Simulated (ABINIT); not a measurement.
The system is LuSb.

```
CELL_PARAMETERS angstrom
0.00000 3.03933 3.03933
3.03933 0.00000 3.03933
3.03933 3.03933 0.00000
ATOMIC_POSITIONS crystal
Lu 0.00000 0.00000 0.00000
Sb 0.50000 0.50000 0.50000
```

The cell is a database's computed one.

Program: ABINIT 10.8.3 (patched build). Alike in all runs: no spin polarisation; cell as given; cutoff (eV) 626; smearing fermi-dirac 0.05 eV.

Question: Order these runs on this cell by their pressure, lowest first.
A. level RPBE; potentials or basis JTH PAW PBE v2.0; k mesh 8 × 8 × 8
B. level LDA; potentials or basis JTH PAW LDA v2.0; k mesh 5 × 5 × 5
C. level WC; potentials or basis JTH PAW PBE v2.0; k mesh 8 × 8 × 8
D. level PW91; potentials or basis JTH PAW PBE v2.0; k mesh 8 × 8 × 8

Answer: B (-5.0 GPa), C (-2.6 GPa), D (0.0 GPa), A (2.1 GPa).

Caveats: the PAW data sets were made with another functional, which shifts forces and pressure a little (some runs).

Runs at the PBE level aren't shown here.

Wall-clock times with 2 atoms in the input: LDA single point, 35 s; WC band structure, 4.8 min; RPBE band structure, 5 min; PW91 band structure, 5.2 min. They ran on one thread of Arm Neoverse V1. This isn't a like-for-like benchmark. The hosts were shared, so the times are rough.
